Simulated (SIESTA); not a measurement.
## SnTe in SIESTA: the effect of target pressure

Crystal: SnTe.

```
CELL_PARAMETERS angstrom
0.00000 3.15085 3.15085
3.15085 0.00000 3.15085
3.15085 3.15085 0.00000
ATOMIC_POSITIONS crystal
Te 0.50000 0.50000 0.50000
Sn 0.00000 0.00000 0.00000
```

Alike in all runs:

* Program: SIESTA 5.4.2
* Task: relaxation of cell and atoms
* Functional: PBE
* Potentials or basis: PseudoDojo 0.4 standard (PBE files)
* Basis: DZP (energy shift 0.003 Ry; two zetas on semicore shells)
* Grid cutoff: 500 Ry
* Energy shift: 0.003 Ry
* k mesh: 7 × 7 × 7
* Occupations: fermi-dirac, width 0.05 eV
* Spin: no spin polarisation

Each run relaxes the cell or the atoms first.

One run gave: relaxed volume 28.21 Å³/atom. Which target pressure did it use?
A. 0 GPa
B. 5 GPa
C. 2 GPa
D. 30 GPa
E. 10 GPa

E.

```tsv
target pressure	target pressure	relaxed volume (Å³/atom)
0 GPa	-	33.29
2 GPa	2 GPa	31.81
5 GPa	5 GPa	30.20
10 GPa	10 GPa	28.21
20 GPa	20 GPa	25.48
30 GPa	30 GPa	23.51
```

Caveats: the basis of atomic orbitals isn't converged, which shifts pressures, moduli and gaps; the volume moved by over 15 % (some runs).

Run times: 6 timed runs behind this (PBE cell relaxation; inputs of 2 atoms) took 91 s to 5.3 min of wall time each (median 2.6 min), on one thread of Intel Xeon Platinum 8259CL (Skylake/Cascade Lake). Launch command of the longest: `siesta SnTe.fdf > SnTe.out 2>&1`. The hosts were shared with other jobs, which can slow a run.
